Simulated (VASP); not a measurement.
# GeS2 (P4_2/nmc) in VASP: notebook

Aim: see how the results for GeS2 move with the level of theory and the settings. Levels: PBE, PW91+D4. Tasks: single point.

Everything below comes from runs of VASP 6.6.1. Logs are shortened: lines on timing, memory, paths and dates and some standing lists are left out, and cuts for length are marked.

## Step 1: Starting point

Symmetry: P4_2/nmc, No. 137, tetragonal system. Conventional cell: a = 3.487 Å, b = 3.487 Å, c = 11.380 Å, α = 90.00°, β = 90.00°, γ = 90.00°. Ge (site symmetry -4m2) is surrounded by 4 S at 2.24 Å. S (site symmetry 2mm) is surrounded by 2 Ge at 2.24 Å.

Measurements of this composition are mostly on another form, of space group No. 14.

## Step 2: Single point, PBE

The input, INCAR:

```
SYSTEM = GeS2
PREC     = Accurate       ! precision mode
ENCUT    = 520            ! plane-wave cutoff, eV
EDIFF    = 1E-7           ! SCF threshold, eV
ISMEAR   = 0              ! smearing method
SIGMA    = 0.05           ! smearing width, eV
LREAL    = .FALSE.        ! projectors in reciprocal space
LASPH    = .TRUE.         ! aspherical terms in the spheres
NELM     = 60             ! most SCF steps
ALGO     = Normal         ! electronic algorithm
ISIF     = 2              ! what is computed and relaxed
LWAVE    = .FALSE.        ! write WAVECAR
LCHARG   = .FALSE.        ! write CHGCAR
GGA      = PE             ! functional
```

The input, KPOINTS:

```
regular mesh
0
G
  8 8 3
  0 0 0
```

The input, POSCAR:

```
GeS2
1.0
    3.4873495500      0.0000000000      0.0000000000
    0.0000000000      3.4873495500      0.0000000000
    0.0000000000      0.0000000000     11.3804262100
Ge S
2 4
Direct
    0.5000000000      0.5000000000      0.0000000000
    0.0000000000      0.0000000000      0.5000000000
    0.5000000000      0.0000000000      0.1234563400
    0.5000000000      0.0000000000      0.6234563400
    0.0000000000      0.5000000000      0.3765436600
    0.0000000000      0.5000000000      0.8765436600
```

Potentials or basis: VASP PAW PBE potentials, release 64 (Ge_d, S).

Started as:

```bash
$ cat potpaw_PBE.64/Ge_d/POTCAR potpaw_PBE.64/S/POTCAR > POTCAR
$ mpirun -np 1 vasp_std > vasp.out
```

OUTCAR:

```text
SYSTEM = GeS2
   PREC = Accurate
   ENCUT = 520
   EDIFF = 1E-7
   ISMEAR = 0
   LREAL = .FALSE.
   LASPH = .TRUE.
   NELM = 60
   ISIF = 2
   GGA = PE

 ion  position               nearest neighbor table
   1  0.500  0.500  0.000-   3 2.24   6 2.24   3 2.24   6 2.24
   2  0.000  0.000  0.500-   4 2.24   5 2.24   5 2.24   4 2.24
   3  0.500  0.000  0.123-   1 2.24   1 2.24
   4  0.500  0.000  0.623-   2 2.24   2 2.24
   5  0.000  0.500  0.377-   2 2.24   2 2.24
   6  0.000  0.500  0.877-   1 2.24   1 2.24

  LATTYP: Found a simple tetragonal cell.
 ALAT       =     3.4873495500
 C/A-ratio  =     3.2633454280

  Lattice vectors:

 A1 = (   3.4873495500,   0.0000000000,   0.0000000000)
 A2 = (   0.0000000000,   3.4873495500,   0.0000000000)
 A3 = (   0.0000000000,   0.0000000000,  11.3804262100)

Analysis of symmetry for initial positions (statically):
=====================================================================
 Subroutine PRICEL returns:
 Original cell was already a primitive cell.

 Routine SETGRP: Setting up the symmetry group for a
 simple tetragonal supercell.

 Subroutine GETGRP returns: Found 16 space group operations
 (whereof  8 operations were pure point group operations)
 out of a pool of 16 trial point group operations.

The static configuration has the point symmetry D_2d.
 The point group associated with its full space group is D_4h.

Analysis of symmetry for dynamics (positions and initial velocities):
=====================================================================
 Subroutine PRICEL returns:
 Original cell was already a primitive cell.

 Routine SETGRP: Setting up the symmetry group for a
 simple tetragonal supercell.

 Subroutine GETGRP returns: Found 16 space group operations
 (whereof  8 operations were pure point group operations)
 out of a pool of 16 trial point group operations.

The dynamic configuration has the point symmetry D_2d.
 The point group associated with its full space group is D_4h.

 Subroutine INISYM returns: Found 16 space group operations
 (whereof  8 operations are pure point group operations),
 and found     1 'primitive' translations

----------------------------------------------------------------------------------------

                                     Primitive cell

  volume of cell :     138.4043

  direct lattice vectors                    reciprocal lattice vectors
     3.487349550  0.000000000  0.000000000     0.286750722  0.000000000  0.000000000
     0.000000000  3.487349550  0.000000000     0.000000000  0.286750722  0.000000000
     0.000000000  0.000000000 11.380426210     0.000000000  0.000000000  0.087870171

  length of vectors
     3.487349550  3.487349550 11.380426210     0.286750722  0.286750722  0.087870171

  position of ions in fractional coordinates (direct lattice)
     0.500000000  0.500000000  0.000000000
     0.000000000  0.000000000  0.500000000
     0.500000000  0.000000000  0.123456340
     0.500000000  0.000000000  0.623456340
     0.000000000  0.500000000  0.376543660
     0.000000000  0.500000000  0.876543660

  ion indices of the primitive-cell ions
   primitive index   ion index
                 1           1
                 2           2
                 3           3
                 4           4
                 5           5
                 6           6

----------------------------------------------------------------------------------------

 KPOINTS: regular mesh

Automatic generation of k-mesh.
 Grid dimensions read from file:
 generate k-points for:    8    8    3

 Generating k-lattice:

  Cartesian coordinates                     Fractional coordinates (reciprocal lattice)
     0.035843840  0.000000000  0.000000000     0.125000000  0.000000000  0.000000000
     0.000000000  0.035843840  0.000000000     0.000000000  0.125000000  0.000000000
     0.000000000  0.000000000  0.029290057     0.000000000  0.000000000  0.333333333

  Length of vectors
     0.035843840  0.035843840  0.029290057

  Shift w.r.t. Gamma in fractional coordinates (k-lattice)
     0.000000000  0.000000000  0.000000000

 Subroutine IBZKPT returns following result:
 ===========================================

 Found     30 irreducible k-points:

 Following reciprocal coordinates:
            Coordinates               Weight
  0.000000  0.000000  0.000000      1.000000
  0.125000  0.000000  0.000000      4.000000
  0.250000  0.000000  0.000000      4.000000
  0.375000  0.000000  0.000000      4.000000
  0.500000  0.000000  0.000000      2.000000
  0.125000  0.125000  0.000000      4.000000
[... 16 lines left out ...]
  0.375000  0.125000  0.333333     16.000000
  0.500000  0.125000  0.333333      8.000000
 [... further k-points ...]
   k-points           NKPTS =     30   k-points in BZ     NKDIM =     30   number of bands    NBANDS=     31
   number of dos      NEDOS =    301   number of ions     NIONS =      6
   total plane-waves  NPLWV =  70560
   dimension x,y,z NGX =    28 NGY =   28 NGZ =   90
   dimension x,y,z NGXF=    56 NGYF=   56 NGZF=  180
   ions per type =               2   4
   NGX,Y,Z   is equivalent  to a cutoff of  13.35, 13.35, 13.15 a.u.
   NGXF,Y,Z  is equivalent  to a cutoff of  26.70, 26.70, 26.29 a.u.
 SYSTEM =  GeS2
   PREC   = accura    normal or accurate (medium, high low for compatibility)
   ISTART =      0    job   : 0-new  1-cont  2-samecut
   ICHARG =      2    charge: 1-file 2-atom 10-const
   ISPIN  =      1    spin polarized calculation?
   LNONCOLLINEAR =      F non collinear calculations
   LSORBIT =      F    spin-orbit coupling
   LASPH  =      T    aspherical Exc in radial PAW
   ENCUT  =  520.0 eV  38.22 Ry    6.18 a.u.   6.48  6.48 21.16*2*pi/ulx,y,z
   NELM   =     60;   NELMIN=  2; NELMDL= -5     # of ELM steps
   EDIFF  = 0.1E-06   stopping-criterion for ELM
   LREAL  =      F    real-space projection
   EDIFFG = 0.1E-05   stopping-criterion for IOM
   NSW    =      0    number of steps for IOM
   IBRION =     -1    ionic relax: 0-MD 1-quasi-New 2-CG
   NFREE  =      0    steps in history (QN), initial steepest desc. (CG)
   ISIF   =      2    stress and relaxation
   ISYM   =      2    0-nonsym 1-usesym 2-fastsym
   POTIM  = 0.5000    time-step for ionic-motion
   TEBEG  =    0.0;   TEEND  =   0.0 temperature during run
   PSTRESS=    0.0 pullay stress
   NELECT =      52.0000    total number of electrons
   NUPDOWN=      -1.0000    fix difference up-down
   EMIN   =  10.00;   EMAX   =-10.00  energy-range for DOS
[... 5 lines left out ...]
     AMIX     =   0.40;   BMIX     =  1.00
     AMIX_MAG =   1.60;   BMIX_MAG =  1.00
  volume/ion in A,a.u.               =      23.07       155.67
  Fermi-wavevector in a.u.,A,eV,Ry     =   1.181298  2.232329 18.986452  1.395465
  Thomas-Fermi vector in A             =   2.317574
   LORBIT       =      0    0 simple, 1 ext, 2 COOP (PROOUT), +10 PAW based schemes
   GGA     = PE    functional components
   LHFCALC =     F    Hartree Fock is set to
   AEXX    =    0.0000 exact exchange contribution
   IVDW    =     0    specifies the selected vdW correction
   LEPSILON=     F    determine dielectric tensor
   LRPA    =     F    only Hartree local field effects (RPA)
 non-spin polarized calculation
 Gauss-broadening in eV      SIGMA  =   0.05
  energy-cutoff  :      520.00
  volume of cell :      138.40
 maximum number of plane-waves:      3779
 NGX is ok and might be reduce to    28
   NGX = 13   NGY = 13   NGZ = 43

 number of electron      51.9999985 magnetization

 Free energy of the ion-electron system (eV)
  ---------------------------------------------------
  ext. energy  EPLUGINS =         0.00000000
  ---------------------------------------------------
  free energy    TOTEN  =       -27.17681974 eV

  energy without entropy =      -27.17681974  energy(sigma->0) =      -27.17681974

 E-fermi :   3.5197     XC(G=0):  -9.0940

 val. band max:        3.2786052051   @ k =   0.5000   0.0000   0.0000
 cond. band min:       4.4523173283   @ k =   0.0000   0.0000   0.0000
 fundamental gap:      1.1737121232
 Fermi energy:         3.5197252055

 k-point     1 :       0.0000    0.0000    0.0000
  band No.  band energies     occupation
      1     -21.7852      2.00000
      2     -21.7852      2.00000
      3     -21.7708      2.00000
      4     -21.7708      2.00000
      5     -21.7708      2.00000
      6     -21.7708      2.00000
[... 23 lines left out ...]
     30       5.4522      0.00000
     31       9.0172      0.00000

 k-point     2 :       0.1250    0.0000    0.0000
  band No.  band energies     occupation
      1     -21.7836      2.00000
      2     -21.7836      2.00000
      3     -21.7717      2.00000
      4     -21.7716      2.00000
      5     -21.7707      2.00000
      6     -21.7706      2.00000
[... 23 lines left out ...]
     30       6.2882      0.00000
     31       8.7606      0.00000

 k-point     3 :       0.2500    0.0000    0.0000
  band No.  band energies     occupation
      1     -21.7844      2.00000
      2     -21.7844      2.00000
      3     -21.7703      2.00000
      4     -21.7703      2.00000
      5     -21.7699      2.00000
      6     -21.7699      2.00000
[... 23 lines left out ...]
     30       7.5831      0.00000
     31       8.4144      0.00000

 k-point     4 :       0.3750    0.0000    0.0000
  band No.  band energies     occupation
      1     -21.7887      2.00000
      2     -21.7887      2.00000
      3     -21.7700      2.00000
      4     -21.7700      2.00000
      5     -21.7660      2.00000
      6     -21.7660      2.00000
[... 635 lines left out ...]
     30       7.7504      0.00000
     31       8.3019      0.00000

 k-point    23 :       0.3750    0.1250    0.3333
  band No.  band energies     occupation
      1     -21.7885      2.00000
      2     -21.7885      2.00000
      3     -21.7745      2.00000
      4     -21.7745      2.00000
      5     -21.7598      2.00000
      6     -21.7598      2.00000
[... 23 lines left out ...]
     30       7.8593      0.00000
     31       8.0852      0.00000

 k-point    24 :       0.5000    0.1250    0.3333
  band No.  band energies     occupation
      1     -21.7906      2.00000
      2     -21.7906      2.00000
      3     -21.7742      2.00000
      4     -21.7742      2.00000
      5     -21.7584      2.00000
      6     -21.7584      2.00000
[... 23 lines left out ...]
     30       7.6118      0.00000
     31       8.2286      0.00000

 [... further k-points ...]
[... 5 lines left out ...]
  --------------------------------------------------------------------------------------
  -------------------------------------------------------------------------------------
  Total        1.7039021      1.7039021      2.3709040      0.0000000      0.0000000     -0.0000000
  in kB       19.7244883     19.7244883     27.4457479      0.0000000      0.0000000     -0.0000000
  external PRESSURE =      22.2982415 kB  Pullay stress =       0.0000000 kB

 VOLUME and BASIS-vectors are now :
 -----------------------------------------------------------------------------
  energy-cutoff  :      520.00
  volume of cell :      138.40
      direct lattice vectors                 reciprocal lattice vectors
     3.487349550  0.000000000  0.000000000     0.286750722  0.000000000  0.000000000
     0.000000000  3.487349550  0.000000000     0.000000000  0.286750722  0.000000000
     0.000000000  0.000000000 11.380426210     0.000000000  0.000000000  0.087870171

 POSITION                                       TOTAL-FORCE (eV/Angst)
 -----------------------------------------------------------------------------------
      1.74367      1.74367      0.00000         0.000000      0.000000      0.000000
      0.00000      0.00000      5.69021         0.000000     -0.000000      0.000000
      1.74367      0.00000      1.40499         0.000000     -0.000000      0.270828
      1.74367      0.00000      7.09520         0.000000      0.000000      0.270828
      0.00000      1.74367      4.28523         0.000000     -0.000000     -0.270828
      0.00000      1.74367      9.97544         0.000000      0.000000     -0.270828
 -----------------------------------------------------------------------------------
    total drift:                                0.000000      0.000000      0.000000

  FREE ENERGIE OF THE ION-ELECTRON SYSTEM (eV)
  ---------------------------------------------------
  free  energy   TOTEN  =       -27.1768197387 eV

  energy  without entropy=      -27.1768197387  energy(sigma->0) =      -27.17681974
```

It took 2.4 min on 1 thread of Intel Xeon Platinum 8375C at 2.90GHz (Ice Lake), shared host; peak memory 0.3 GiB.

What came out:

* Free energy: -27.1768 eV
* Pressure: 2.2 GPa
* Largest force: 0.271 eV/Å
* Band gap on the k mesh: 1.17 eV, indirect (least direct gap 1.41 eV)

Forces on the atoms (eV/Å):
```
Ge   0.000  0.000  0.000
Ge   0.000  0.000  0.000
S    0.000  0.000  0.271
S    0.000  0.000  0.271
S    0.000  0.000 -0.271
S    0.000  0.000 -0.271
```

Caveat: an odd mesh through Γ misses points on the zone boundary, where band edges often lie; this functional lacks dispersion, which binds the layers, so the pressure and a relaxed spacing across them are unreliable.

## Step 3: Single point, PBE

The input, run.py:

```python
from ase.calculators.vasp import Vasp
from ase.dft.bandgap import bandgap
from ase.spacegroup import crystal

atoms = crystal(
    ['Ge', 'S'],
    basis=[[0.5, 0.5, 0.0], [0.5, 0.0, 0.12345634]],
    spacegroup=137,
    setting=1,
    cellpar=[3.48734955, 3.48734955, 11.38042621, 90.0, 90.0, 90.0],
    primitive_cell=True,
)
calc = Vasp(
    directory='calc',
    xc='pbe',
    pp='PBE',
    setups='recommended',
    prec='Accurate',
    encut=520,
    ediff=1e-07,
    ismear=0,
    sigma=0.05,
    lreal=False,
    lasph=True,
    nelm=100,
    algo='Normal',
    isif=2,
    lwave=False,
    lcharg=False,
    kpts=[8, 8, 3],
    gamma=True,
    nbands=35,
)
atoms.calc = calc

print('energy (eV):', atoms.get_potential_energy())
print('free energy (eV):', atoms.get_potential_energy(force_consistent=True))
print('forces (eV/A):')
print(atoms.get_forces())
print('stress (eV/A^3, Voigt):', atoms.get_stress())
print('Fermi level (eV):', calc.get_fermi_level())
gap, top, bottom = bandgap(calc)
print('band gap (eV):', gap, 'from (spin, k, band)', top, 'to', bottom)
```

Potentials or basis: VASP PAW PBE potentials, release 64 (Ge_d, S).

Started as:

```bash
$ python run.py
```

Run time: 4.2 min. Hardware: 1 thread of Intel Xeon Platinum 8375C at 2.90GHz (Ice Lake), shared host; peak memory 0.3 GiB.

It converged, with:

| Property | Result |
| --- | --- |
| Free energy | -27.1768 eV |
| Pressure | 2.2 GPa |
| Largest force | 0.271 eV/Å |
| Band gap on the k mesh | 1.17 eV, indirect (least direct gap 1.41 eV) |

Forces in eV/Å, atoms in the order of the input:
```
Ge   0.000  0.000  0.000
Ge   0.000  0.000  0.000
S    0.000  0.000  0.271
S    0.000  0.000  0.271
S    0.000  0.000 -0.271
S    0.000  0.000 -0.271
```

Stress tensor (GPa, compression positive):
```
1.99 0.00 0.00
0.00 1.99 0.00
0.00 0.00 2.76
```

Levels at points of the mesh, in eV from the valence-band top:
| k point | band 23 | band 24 | band 25 | band 26 | band 27 | band 28 | band 29 | band 30 |
| --- | --- | --- | --- | --- | --- | --- | --- | --- |
| (0.00, 0.00, 0.00) | -0.55 | -0.55 | -0.24 | -0.24 | 1.17 | 1.92 | 2.10 | 2.17 |
| (0.50, 0.00, 0.00) | -1.73 | -1.73 | 0.00 | 0.00 | 1.71 | 1.71 | 4.47 | 4.47 |
| (0.50, 0.50, 0.00) | -2.93 | -2.93 | -1.76 | -1.76 | 2.04 | 2.04 | 2.80 | 2.80 |

Caveat: an odd mesh through Γ misses points on the zone boundary, where band edges often lie; this functional lacks dispersion, which binds the layers, so the pressure and a relaxed spacing across them are unreliable.

## Step 4: Single point, PW91+D4 (cell strained at random at fixed volume)

The input, INCAR:

```
SYSTEM = GeS2
  PREC = Accurate
  ENCUT = 520
  EDIFF = 1E-7
  ISMEAR = -1
  SIGMA = 0.02
  LREAL = .FALSE.
  LASPH = .TRUE.
  NELM = 60
  ALGO = Normal
  ISIF = 2
  LWAVE = .FALSE.
  LCHARG = .TRUE.
  GGA = 91
  IVDW = 13
  VDW_S6 = 1.0
  VDW_S8 = 0.77283111
  VDW_A1 = 0.39581542
  VDW_A2 = 4.93405761
  LELF = .TRUE.
  LVHAR = .TRUE.
```

The input, KPOINTS:

```
Automatic mesh
0
G
  8 8 3
  0 0 0
```

The input, POSCAR:

```
GeS2
1.0
    3.4576370000     -0.0204390000     -0.0303490000
   -0.0204390000      3.5265890000      0.0133450000
   -0.0990410000      0.0435500000     11.3519240000
Ge S
2 4
Cartesian
    1.7185990000      1.7530750000     -0.0085020000
   -0.0495205000      0.0217750000      5.6759620000
    1.7165912606     -0.0048429764      1.3862924890
    1.6670707606      0.0169320236      7.0622544890
   -0.0475127606      1.7796929764      4.2811675110
   -0.0970332606      1.8014679764      9.9571295110
```

Started as:

```bash
$ cat potpaw_PBE.64/Ge_d/POTCAR potpaw_PBE.64/S/POTCAR > POTCAR
$ mpirun -np 1 vasp_std > vasp.out
```

Wall time 8.9 min (1 thread of Intel Xeon Platinum 8375C at 2.90GHz (Ice Lake), shared host); peak memory 0.46 GiB.

It converged, with:

```
Free energy                : -28.7083 eV
Pressure                   : 0.6 GPa
Largest force              : 0.541 eV/Å
Band gap on the k mesh     : 1.02 eV, indirect (least direct gap 1.25 eV)
Dispersion energy per atom : -0.249 eV
```

Forces on the atoms (eV/Å):
```
Ge   0.216  0.079  0.271
Ge  -0.216 -0.079 -0.271
S    0.056 -0.102  0.206
S    0.267 -0.025  0.470
S   -0.056  0.102 -0.206
S   -0.267  0.025 -0.470
```

Stress tensor (GPa, compression positive):
```
 2.01  0.03  1.10
 0.03 -1.46 -0.45
 1.10 -0.45  1.30
```

Levels at points of the mesh, in eV from the valence-band top:
| k point | band 23 | band 24 | band 25 | band 26 | band 27 | band 28 | band 29 | band 30 |
| --- | --- | --- | --- | --- | --- | --- | --- | --- |
| (0.00, 0.00, 0.00) | -0.79 | -0.54 | -0.47 | -0.23 | 1.02 | 1.72 | 2.04 | 2.07 |
| (0.50, 0.00, 0.00) | -1.89 | -1.79 | -0.23 | -0.22 | 1.48 | 1.51 | 4.32 | 4.48 |
| (0.00, 0.50, 0.00) | -1.82 | -1.77 | -0.01 | 0.00 | 1.66 | 1.68 | 4.32 | 4.38 |
| (0.50, 0.50, 0.00) | -3.04 | -3.03 | -1.86 | -1.85 | 1.91 | 1.95 | 2.68 | 2.71 |

Caveat: the PAW data sets were made with another functional, which shifts forces and pressure a little; an odd mesh through Γ misses points on the zone boundary, where band edges often lie.

## Step 5: The reference run

An earlier run on the cell as given: functional PBE; potentials or basis VASP PAW PBE potentials, release 64 (Ge_d, S); cutoff 520 eV; k mesh 8 × 8 × 3; occupations fermi-dirac, width 0.05 eV; no spin polarisation.

- Pressure: 2.2 GPa
- Largest force: 0.271 eV/Å
- Band gap on the k mesh: 1.17 eV, indirect (least direct gap 1.41 eV)

## Step 6: Summary

| level | cell | smearing | gap on the mesh (eV) | pressure (GPa) | largest force (eV/Å) |
| --- | --- | --- | --- | --- | --- |
| PBE | as given | gaussian 0.05 eV | 1.17 | 2.2 | 0.27 |
| PW91+D4 | cell strained at random at fixed volume | fermi-dirac 0.02 eV | 1.02 | 0.6 | 0.54 |
| PBE | as given | fermi-dirac 0.05 eV | 1.17 | 2.2 | 0.27 |

Alike in all rows: task single point; potentials or basis VASP PAW PBE potentials, release 64 (Ge_d, S); no spin polarisation; k mesh 8 × 8 × 3; cutoff (eV) 520.

Caveats: an odd mesh through Γ misses points on the zone boundary, where band edges often lie; this functional lacks dispersion, which binds the layers, so the pressure and a relaxed spacing across them are unreliable (some runs); the PAW data sets were made with another functional, which shifts forces and pressure a little (some runs).

Total energies depend on the potentials used, so only differences within one code and one set of settings carry meaning.
